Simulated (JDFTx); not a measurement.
# NbC (Niobocarbide) (Fm-3m) in JDFTx: notebook

Aim: see how the results for NbC (Niobocarbide) move with the level of theory and the settings. Levels: PBEsol, RPBE. Tasks: single point.

All numbers are computed with JDFTx 1.7.0 (patched build); they aren't measurements. Logs are shortened: lines on timing, memory, paths and dates and some standing lists are left out, and cuts for length are marked. The log counts tension as positive stress, the text compression.

## 1. The structure

The structure is cubic, space group Fm-3m (No. 225). The conventional cell has a = 4.469 Å, b = 4.469 Å, c = 4.469 Å, α = 90.00°, β = 90.00°, γ = 90.00°. Nb (site symmetry m-3m) has 6 C at 2.23 Å as nearest neighbours. C (site symmetry m-3m) is surrounded by 6 Nb at 2.23 Å.

## 2. Single point, PBEsol

NbC.in

```
lattice \
    0.0000000000     4.2226875118     4.2226875118 \
    4.2226875118     0.0000000000     4.2226875118 \
    4.2226875118     4.2226875118     0.0000000000
coords-type Lattice
ion Nb     0.0000000000     0.0000000000     0.0000000000 1
ion C      0.5000000000     0.5000000000     0.5000000000 1

ion-species pseudo/Nb.upf
ion-species pseudo/C.upf
elec-cutoff 41 328
elec-ex-corr gga-PBEsol
kpoint-folding 10 10 10
elec-smearing Fermi 0.0018374661
elec-n-bands 14
electronic-SCF nIterations 100 energyDiffThreshold 1e-09
electronic-minimize nIterations 30 energyDiffThreshold 1e-7
converge-empty-states yes
forces-output-coords Cartesian

dump-name run.$VAR
dump End Ecomponents EigStats BandEigs Kpoints Forces Stress ElecDensity Dtot KEdensity
```

Potentials or basis: PseudoDojo-SR-PBEsol-0.4.1-standard with smoothed tails.

Started as:

```console
jdftx -c 1 -i NbC.in -o NbC.out
```

Standard output:

```text
*************** JDFTx 1.7.0 (patched build) ***************

Input parsed successfully to the following command list (including defaults):
[... the input with its defaults ...]

---------- Setting up symmetries ----------

Found 48 point-group symmetries of the bravais lattice
Found 48 space-group symmetries with basis
Applied RMS atom displacement 0 bohrs to make symmetries exact.

---------- Initializing the Grid ----------
R =
[            0      4.22269      4.22269  ]
[      4.22269            0      4.22269  ]
[      4.22269      4.22269            0  ]
unit cell volume = 150.59
G =
[  -0.743979   0.743979   0.743979  ]
[   0.743979  -0.743979   0.743979  ]
[   0.743979   0.743979  -0.743979  ]
Minimum fftbox size, Smin = [  52  52  52  ]
Chosen fftbox size, S = [  54  54  54  ]

---------- Initializing tighter grid for wavefunction operations ----------
R =
[            0      4.22269      4.22269  ]
[      4.22269            0      4.22269  ]
[      4.22269      4.22269            0  ]
unit cell volume = 150.59
G =
[  -0.743979   0.743979   0.743979  ]
[   0.743979  -0.743979   0.743979  ]
[   0.743979   0.743979  -0.743979  ]
Minimum fftbox size, Smin = [  36  36  36  ]
Chosen fftbox size, S = [  36  36  36  ]

---------- Exchange Correlation functional ----------
Initalized PBEsol GGA exchange.
Initalized PBEsol GGA correlation.

---------- Setting up pseudopotentials ----------
Width of ionic core gaussian charges (only for fluid interactions / plotting) set to 0

Reading pseudopotential file 'pseudo/Nb.upf':
  'Nb' pseudopotential, 'PBESOL' functional
  Generated using ONCVPSP code by D. R. Hamann
  13 valence electrons, 4 orbitals, 6 projectors, 1001 radial grid points, with lMax = 2
    4S    l: 0   occupation:  2.0   eigenvalue: -2.144371
    4P    l: 1   occupation:  6.0   eigenvalue: -1.267571
    4D    l: 2   occupation:  4.0   eigenvalue: -0.112300
    5S    l: 0   occupation:  1.0   eigenvalue: -0.147497
  Core radius for overlap checks: 1.37 bohrs.

Reading pseudopotential file 'pseudo/C.upf':
  'C' pseudopotential, 'PBESOL' functional
  Generated using ONCVPSP code by D. R. Hamann
  4 valence electrons, 2 orbitals, 4 projectors, 1001 radial grid points, with lMax = 1
    2S    l: 0   occupation:  2.0   eigenvalue: -0.501565
    2P    l: 1   occupation:  2.0   eigenvalue: -0.192331
  Core radius for overlap checks: 1.21 bohrs.

Initialized 2 species with 2 total atoms.

Folded 1 k-points by 10x10x10 to 1000 k-points.

---------- Setting up k-points, bands, fillings ----------
Reduced to 47 k-points under symmetry.
Computing the number of bands and number of electrons
Calculating initial fillings.
nElectrons:  17.000000   nBands: 14   nStates: 47

----- Setting up reduced wavefunction bases (one per k-point) -----
average nbasis = 1887.957 , ideal nbasis = 1888.281

---------- Setting up ewald sum ----------
Optimum gaussian width for ewald sums = 1.917872 bohr.
Real space sum over 1331 unit cells with max indices [  5  5  5  ]
Reciprocal space sum over 2197 terms with max indices [  6  6  6  ]

---------- Allocating electronic variables ----------
Initializing wave functions:  linear combination of atomic orbitals
Nb pseudo-atom occupations:   s ( 2 2 )  p ( 6 )  d ( 3 )
C pseudo-atom occupations:   s ( 2 )  p ( 2 )
	FillingsUpdate:  mu: +0.684918783  nElectrons: 17.000000
LCAOMinimize: Iter:   0  F: -63.1065145581072215  |grad|_K:  7.290e-03  alpha:  1.000e+00
	FillingsUpdate:  mu: +0.709572926  nElectrons: 17.000000
LCAOMinimize: Iter:   1  F: -63.1892670157259815  |grad|_K:  2.748e-04  alpha:  2.702e-01  linmin: -3.538e-01  cgtest:  7.294e-01
LCAOMinimize: Encountered beta<0, resetting CG.
[... 6 lines of inner loops ...]
	FillingsUpdate:  mu: +0.708258875  nElectrons: 17.000000
LCAOMinimize: Iter:   5  F: -63.1895377421073050  |grad|_K:  1.781e-07  alpha:  4.754e-01  linmin: -2.717e-05  cgtest:  2.687e-01
LCAOMinimize: Encountered beta<0, resetting CG.
LCAOMinimize: Converged (|Delta F|<1.000000e-06 for 2 iters).

-------- Electronic minimization -----------
Will mix electronic density at each iteration.
	FillingsUpdate:  mu: +0.708258875  nElectrons: 17.000000
	FillingsUpdate:  mu: +0.695828785  nElectrons: 17.000000
SCF: Cycle:  0   F: -63.236669903680195   dF: -4.713e-02   |Residual|: 4.419e-02   |deigs|: 3.412e-02
	FillingsUpdate:  mu: +0.692713054  nElectrons: 17.000000
SCF: Cycle:  1   F: -63.237691156601457   dF: -1.021e-03   |Residual|: 2.100e-02   |deigs|: 8.701e-03
	FillingsUpdate:  mu: +0.691288262  nElectrons: 17.000000
SCF: Cycle:  2   F: -63.237804433401806   dF: -1.133e-04   |Residual|: 8.133e-03   |deigs|: 4.607e-03
	FillingsUpdate:  mu: +0.690600014  nElectrons: 17.000000
SCF: Cycle:  3   F: -63.237828022071987   dF: -2.359e-05   |Residual|: 1.610e-03   |deigs|: 9.145e-04
	FillingsUpdate:  mu: +0.690928647  nElectrons: 17.000000
SCF: Cycle:  4   F: -63.237829023015706   dF: -1.001e-06   |Residual|: 9.016e-04   |deigs|: 4.675e-04
	FillingsUpdate:  mu: +0.690815525  nElectrons: 17.000000
SCF: Cycle:  5   F: -63.237829474465137   dF: -4.514e-07   |Residual|: 1.217e-04   |deigs|: 1.594e-04
	FillingsUpdate:  mu: +0.690796156  nElectrons: 17.000000
SCF: Cycle:  6   F: -63.237829492383845   dF: -1.792e-08   |Residual|: 8.851e-05   |deigs|: 4.364e-05
	FillingsUpdate:  mu: +0.690806994  nElectrons: 17.000000
SCF: Cycle:  7   F: -63.237829497732015   dF: -5.348e-09   |Residual|: 1.511e-05   |deigs|: 2.579e-05
	FillingsUpdate:  mu: +0.690807610  nElectrons: 17.000000
SCF: Cycle:  8   F: -63.237829498355090   dF: -6.231e-10   |Residual|: 8.389e-06   |deigs|: 1.747e-05
	FillingsUpdate:  mu: +0.690808743  nElectrons: 17.000000
SCF: Cycle:  9   F: -63.237829498527958   dF: -1.729e-10   |Residual|: 3.565e-06   |deigs|: 1.985e-05
SCF: Converged (|Delta E|<1.000000e-09 for 2 iters).

Setting wave functions to eigenvectors of Hamiltonian
Converging empty states (this may take a while): |deigs|: 2.387e-04

# Stress tensor in Cartesian coordinates [Eh/a0^3]:
[  0.000129276            0            0  ]
[            0  0.000129276            0  ]
[            0            0  0.000129276  ]

# Ionic positions in lattice coordinates:
ion Nb   0.000000000000000   0.000000000000000   0.000000000000000 1
ion C   0.500000000000000   0.500000000000000   0.500000000000000 1

# Forces in Cartesian coordinates:
force Nb   0.000000000000000   0.000000000000000  -0.000000000000000 1
force C   0.000000000000000   0.000000000000000  -0.000000000000000 1

# Energy components:
   Eewald =      -56.9265249351421190
       EH =        7.3336991736454502
     Eloc =      -33.2804416000241545
      Enl =        7.6162020214816115
      Exc =      -15.1262206409493274
 Exc_core =        5.0655540353708570
       KE =       22.0800081907390400
-------------------------------------
     Etot =      -63.2377237548786439
       TS =        0.0001057436493119
-------------------------------------
        F =      -63.2378294985279581

IonicMinimize: Iter:   0  F: -63.237829498527958  |grad|_K:  3.139e-42
IonicMinimize: Converged (|grad|_K<1.000000e-04).

#--- Lowdin population analysis ---
# oxidation-state Nb +0.672
# oxidation-state C -0.630

Dumping 'run.eigStats' ...
	eMin: -1.351132 at state 0 ( [ +0.000000 +0.000000 +0.000000 ] spin 0 )
	HOMO: +0.686918 at state 41 ( [ +0.100000 +0.400000 -0.400000 ] spin 0 )
	mu  : +0.690808
	LUMO: +0.696387 at state 21 ( [ +0.000000 +0.200000 -0.200000 ] spin 0 )
	eMax: +1.150268 at state 46 ( [ +0.200000 +0.500000 -0.300000 ] spin 0 )
	HOMO-LUMO gap: +0.009470
	Optical gap  : +0.019837 at state 0 ( [ +0.000000 +0.000000 +0.000000 ] spin 0 )
Done!
[note: the HOMO, LUMO and gaps printed at the end count levels as full or empty at half filling, so they show a gap where a level is partly filled]
```

It took 44 s on 1 thread of Arm Neoverse V2, shared host; peak memory 0.11 GiB.

Results:

```
Free energy            : -1720.7890 eV
Pressure               : -3.8 GPa
Band gap on the k mesh : none (metal or under the smearing width)
Loewdin charges        : Nb +0.67; C -0.63 e
```

## 3. Single point, RPBE

Edit NbC.in of step 2 so:

```diff
@@ -11,3 +11,3 @@
 elec-cutoff 41 328
-elec-ex-corr gga-PBEsol
+elec-ex-corr gga-x-rpbe gga-c-pbe
 kpoint-folding 10 10 10
```

Potentials or basis: PseudoDojo-SR-PBE-0.5-standard with smoothed tails.

Started as:

```console
jdftx -c 1 -i NbC.in -o NbC.out
```

It took 44 s on 1 thread of Arm Neoverse V2, shared host; peak memory 0.11 GiB.

Results (log left out):

| Item | Value |
| --- | --- |
| Free energy | -1719.4599 eV |
| Pressure | 6.3 GPa |
| Band gap on the k mesh | none (metal or under the smearing width) |
| Loewdin charges | Nb +0.70; C -0.66 e |

Levels at points of the mesh, in eV from the Fermi level:
```
           k point  band 7  band 8  band 9  band 10  band 11  band 12
(0.00, 0.00, 0.00)   -1.23   -1.23   -0.17    -0.17    -0.17     0.43
(0.00, 0.00, 0.50)   -5.07   -5.07    2.20     2.20     3.63     5.88
(0.00, 0.50, 0.50)   -3.82   -1.27   -1.27     2.06     3.29     3.29
```

Caveat: the potentials were made for another functional, which shifts forces and pressure.
